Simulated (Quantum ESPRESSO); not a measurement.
SiC (Moissanite 3C) in Quantum ESPRESSO: the effect of target pressure

The system is SiC (Moissanite 3C).

```
Si C
1.0
     0.00000    2.17900    2.17900
     2.17900    0.00000    2.17900
     2.17900    2.17900    0.00000
Si C
1 1
Cartesian
  0.0000 0.0000 0.0000
  3.2685 3.2685 3.2685
```

Alike in all runs:

| Property | Result |
| --- | --- |
| Program | Quantum ESPRESSO 7.5 |
| Task | phonons |
| Functional | LDA |
| Potentials or basis | GBRV 1.5 LDA |
| Cutoff | 612 eV |
| Density cutoff | 4898 eV |
| k mesh | 6 × 6 × 6, shifted |
| Occupations | fermi-dirac, width 0.05 eV |
| Spin | no spin polarisation |

Each run relaxes the cell or the atoms first.

One run gave: relaxed volume 9.40 Å³/atom; dielectric constant 6.76 mean; highest phonon frequency 869 cm⁻¹. Which target pressure did it use?
A. 10 GPa
B. 5 GPa
C. 0 GPa
D. 20 GPa
E. 40 GPa

D.

```csv
target pressure,relaxed volume (Å³/atom),dielectric constant (mean),highest phonon frequency (cm⁻¹)
0 GPa,10.14,6.92,798
5 GPa,9.93,6.87,818
10 GPa,9.74,6.83,836
20 GPa,9.40,6.76,869
40 GPa,8.86,6.66,929
```

Caveats: the cell is more than 3 GPa from zero pressure, which shifts response properties (some runs).

Runs at the PBE level aren't shown here.

Run times: 5 timed runs behind this (LDA phonon) needed 64 to 71 s of wall time each (median 66 s), on one thread of Intel Xeon Platinum 8375C (Ice Lake). The hosts were shared, so the times are rough.
